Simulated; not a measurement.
MgO: axial (c/a) deformation path

Computed with DFT LDA, scalar-relativistic, plane waves, PAW. The runs took a 420 eV cutoff, a Γ-centred 12×12×6 mesh and Gaussian smearing (0.05 eV). No spin polarisation. Energies are free energies at this smearing, counted from the undisturbed cell; pressure is positive in compression.

Reference structure (as given, not relaxed at this level; it stands at -4.0 GPa; this form isn't the usual structure):

```xyz
4
Lattice="3.4864 0.0000 0.0000 -1.7432 3.0193 0.0000 0.0000 0.0000 4.1780" Properties=species:S:1:pos:R:3 pbc="T T T"
Mg    1.7432    1.0064    3.1335
Mg    0.0000    2.0129    1.0445
O     1.7432    1.0064    1.0445
O     0.0000    2.0129    3.1335
```

At fixed volume and fractional coordinates, lengths along (0.000, 0.000, 1.000) are scaled against those across it; ρ is that ratio over its starting value.

Task: Over the sampled range (0.800 to 1.300), is the undisturbed cell the lowest point?

Result: Yes, every other sampled point lies higher.

Task: Does the gap on the k-mesh survive along the scan?

Result: It is 3.34 eV at the start and stays between 3.19 and 3.43 eV.

The scan:

| ρ | ΔE (meV/atom) |
| --- | --- |
| 0.800 | 276.9 |
| 0.850 | 129.9 |
| 0.920 | 29.2 |
| 0.960 | 6.3 |
| 1.000 | 0.0 |
| 1.050 | 9.0 |
| 1.100 | 32.0 |
| 1.200 | 108.3 |
| 1.300 | 217.3 |

Cost: 9 runs of about 0.73 core-minutes in all, on AMD EPYC (Zen 3) (shared hosts).